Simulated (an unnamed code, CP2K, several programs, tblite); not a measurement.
Energy against volume for CaWO₄ (from a published structure), at fixed shape and fractional coordinates, computed by several methods (PBE and r2SCAN, where shown, with plane waves in the unnamed code); the cell shown is that of r2SCAN. With free coordinates or axes held, a curve is too stiff, and on another method's shape its minimum isn't the method's own volume. Space group I4_1/a (No. 88), tetragonal; conventional cell a = 5.243 Å, c = 11.340 Å, 12.99 Å³ an atom. Ca is surrounded by 8 O at 2.44–2.47 Å; W is surrounded by 4 O at 1.79 Å; O is surrounded by 1 W at 1.79 Å and 2 Ca at 2.44–2.47 Å. Computed at 0 K without zero-point motion; spin polarisation is off. Energies count from each curve's lowest point; fits are third-order Birch-Murnaghan.

```xyz
12
Lattice="-2.6215 2.6215 5.6701 2.6215 -2.6215 5.6701 2.6215 2.6215 -5.6701" Properties=species:S:1:pos:R:3 pbc="T T T"
Ca    0.0000    2.6215    2.8351
Ca    0.0000    0.0000    0.0000
W     2.6215    0.0000    2.8351
W     0.0000    0.0000    5.6701
O     3.4262   -1.2650    3.8106
O     1.2650    0.8047    6.6457
O     1.8167    1.2650    3.8106
O     1.3564    1.8167    0.9756
O    -0.8047    1.2650    4.6946
O     1.3564   -0.8047    1.8595
O     3.4262    1.3564   -0.9756
O     3.8865    0.8047    1.8595
```

Question: r2SCAN, on the shape of its own relaxed cell, gives
```
V (Å³/atom)  E (meV/atom)
     12.209         31.67
     12.599          7.48
     12.989          0.00
     13.378          6.80
     13.768         25.80
```
What equilibrium volume and bulk modulus follow?

Answer: V₀ = 12.99 Å³ an atom and B₀ = 195 GPa.

GFN1-xTB (tblite), on the shape of the cell shown, as a cluster of 96 atoms at the zone centre:
```tsv
V (Å³/atom)	E (meV/atom)
11.430	25.18
12.209	0.00
12.989	24.03
13.768	82.19
14.547	164.54
```
V₀ = 12.17 Å³ an atom and B₀ = 158 GPa.

Question: light PBE (260 eV and a coarse mesh), on the shape of the cell shown, gives

| V (Å³/atom) | E (meV/atom) |
| --- | --- |
| 11.949 | 103.99 |
| 12.469 | 37.13 |
| 12.989 | 4.73 |
| 13.508 | 0.00 |
| 14.028 | 17.21 |
| 14.547 | 53.77 |

What equilibrium volume and bulk modulus follow?

Answer: V₀ = 13.35 Å³ an atom and B₀ = 190 GPa.

Question: PBE, on the shape of its own relaxed cell, gives
```
V (Å³/atom)  E (meV/atom)
     12.705         29.43
     13.111          6.94
     13.516          0.00
     13.921          6.30
     14.327         23.93
```
What equilibrium volume and bulk modulus follow?

Answer: V₀ = 13.52 Å³ an atom and B₀ = 174 GPa.

PBE/DZVP (CP2K), on the shape of the cell shown:
```csv
V (Å³/atom),E (meV/atom)
11.430,175.34
12.209,49.07
12.989,0.00
13.768,7.66
14.547,57.09
```
V₀ = 13.25 Å³ an atom and B₀ = 177 GPa.

Wall-clock times, where recorded: PBE single point in the unnamed code (11 runs, 12 atoms), 2 to 8.6 s each on 2 threads; r2SCAN single point in the unnamed code (5 runs, 12 atoms), 20 to 23 s each on 2 threads. They ran on Arm Neoverse V2. Each time covers all that its run computed. The hosts were shared, so the times are rough. The unnamed code was a development build.
